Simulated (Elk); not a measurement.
PbS, 2 atoms in the cell. The structure is hexagonal, space group P-6m2 (No. 187). The conventional cell has a = 4.090 Å, b = 4.090 Å, c = 3.788 Å, α = 90.00°, β = 90.00°, γ = 120.00°. Pb (site symmetry -6m2) has 6 S at 3.03 Å as nearest neighbours. S (site symmetry -6m2) has 6 Pb at 3.03 Å as nearest neighbours. Measurements of this composition are mostly on another form, of space group No. 225.

```yaml
Program: Elk 11.2.3 (patched build)
Task: band structure
Functional: TB-mBJ
Potentials_or_basis: APW+lo
rgkmax: 8
k_mesh: 8 × 8 × 7
Occupations: fermi-dirac, width 0.05 eV
Spin: no spin polarisation
Band_path: G-M-K-G-A-L-H-A
Local_orbitals_added_to_the_species_files: "[\"S d\"]"
tasks: "[0, 21]"
Muffin-tin_radii: S 2.2, Pb 2.8 bohr
gmaxvr: 14
lmaxapw: 10
lmaxo: 10
nrmtscf: 1.5
nempty: 8
epsengy: 1e-05
maxscl: 120
mixtype: 1
beta0: 0.15
metagga: yes
```

Potentials or basis: APW+lo.

Run with:

```bash
$ OMP_NUM_THREADS=2 elk
```

Hardware: 2 threads of Arm Neoverse N1 (shared host).

Problem. How long does it take, and how much memory?

Solution. Run time: 11 min on 2 threads of Arm Neoverse N1 (shared host), peak memory 0.23 GiB. Counts: scf iterations 24, k points 60, basis 229.
